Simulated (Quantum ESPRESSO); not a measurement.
Runs of Quantum ESPRESSO 7.5 on AlAs. The structure is cubic, space group F-43m (No. 216). Conventional cell: a = 5.661 Å, b = 5.661 Å, c = 5.661 Å, α = 90.00°, β = 90.00°, γ = 90.00°. Around As (site symmetry -43m) lie 4 Al at 2.45 Å. Al (site symmetry -43m) has 4 As at 2.45 Å as nearest neighbours. 

| level | potentials or basis | cutoff (eV) | form of the LDA correlation | pressure (GPa) |
| --- | --- | --- | --- | --- |
| AM05 | PseudoDojo 0.4.1 SR PBE standard | 1143 | - | 0.8 |
| BLYP | PseudoDojo 0.4.1 SR PBE standard | 1143 | - | (b) |
| PBEsol | PseudoDojo 0.4.1 SR PBEsol standard | 1143 | - | 0.5 |
| LDA | PseudoDojo 0.4.1 SR LDA standard | 1088 | PW92 | (a) |
| WC | PseudoDojo 0.4.1 SR PBE standard | 1143 | - | 0.7 |

Alike in all rows: task dielectric tensor; no spin polarisation; cell as given; k mesh 6 × 6 × 6, shifted; smearing fermi-dirac 0.05 eV.

Q: Fill in the values left out.

A: (a) -1.5; (b) 5.1.

Caveats: the potentials were made for another functional, which shifts forces and pressure (some runs); the cell is more than 3 GPa from zero pressure, which shifts response properties (some runs).

Runs at the PBE level aren't shown here.

Time and hardware: 5 timed runs behind this (inputs of 2 atoms) needed 13 to 14 min of wall time each (median 14 min), on one thread of Intel Xeon at 2.5 GHz (Skylake/Cascade Lake). The hosts were shared, so the times are rough.
